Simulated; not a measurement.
# Phonons of SnAu

The computed numbers are results of r²SCAN, scalar-relativistic (no spin polarisation) in a plane-wave PAW code at 500 eV, Gaussian smearing of 0.15 eV. The datasets are the program's generated set soft_2.

```yaml
crystal:
  lattice:
    - [4.35998, 0.00000, 0.00000]
    - [-2.17999, 3.77586, 0.00000]
    - [0.00000, 0.00000, 5.58980]
  atoms:
    - { symbol: Sn, position: [0.33333, 0.66667, 0.25000] }
    - { symbol: Sn, position: [0.66667, 0.33333, 0.75000] }
    - { symbol: Au, position: [0.00000, 0.00000, 0.00000] }
    - { symbol: Au, position: [0.00000, 0.00000, 0.50000] }
```

The chain of runs began from a cell as deposited in COD, expanded in volume. Of that entry: the entry's cell lengths or inner coordinates differ somewhat from later room-temperature determinations.

Force constants come from finite displacements in a 2×2×2 supercell (the unit cell's 10×10×6 k-mesh, folded to it); the long-range dipole term is not included. Points in reciprocal vectors of this cell: Γ = (0.000, 0.000, 0.000), M = (0.500, 0.000, 0.000), K = (0.333, 0.333, 0.000), A = (0.000, 0.000, 0.500), L = (0.500, 0.000, 0.500), H = (0.333, 0.333, 0.500).

Question: Is the structure dynamically stable along this path, and where does the spectrum end?

Answer: Yes: no branch is imaginary beyond numerical noise. The highest frequency is 169 cm⁻¹, at M. Points that don't fit the supercell are interpolated.

Frequencies at the named points (cm⁻¹, imaginary ones negative):
```
point                                   ω (cm⁻¹)
    Γ     0 0 0 50 50 87 102 102 102 129 129 157
    M  32 43 55 56 74 79 103 105 108 127 131 169
    K    47 47 55 59 59 90 97 97 123 128 128 169
    A  32 32 32 32 90 90 112 112 117 117 117 117
    L  39 39 52 52 79 79 100 100 122 122 143 143
    H    40 40 71 71 76 76 86 86 131 131 141 141
```

Question: What does the harmonic approximation give for the vibrational free energy, entropy and heat capacity?

Answer: Zero-point energy 16.4 meV/atom.
```tsv
T (K)	F_vib (meV/atom)	S (J/K per mole of atoms)	C_V (J/K per mole of atoms)
100	5.1	23.8	21.5
200	-28.7	39.8	24.0
300	-75.4	49.6	24.5
400	-130.6	56.7	24.7
500	-192.4	62.2	24.8
600	-259.3	66.7	24.8
700	-330.5	70.6	24.9
800	-405.4	73.9	24.9
900	-483.5	76.8	24.9
1000	-564.5	79.5	24.9
```

The highest mode, 169 cm⁻¹, is worth 240 K. At 300 K the heat capacity has reached 98 % of the classical limit 3R = 24.9 J/K per mole of atoms, since all modes lie under k_BT.

The crystal is a metal or nearly so; low and unstable modes depend on mesh and smearing.

Run time: 20 min on 4 threads of Arm Neoverse V2, on a shared host, peak memory 6.5 GiB.

No spin–orbit coupling, a notable omission for heavy elements.
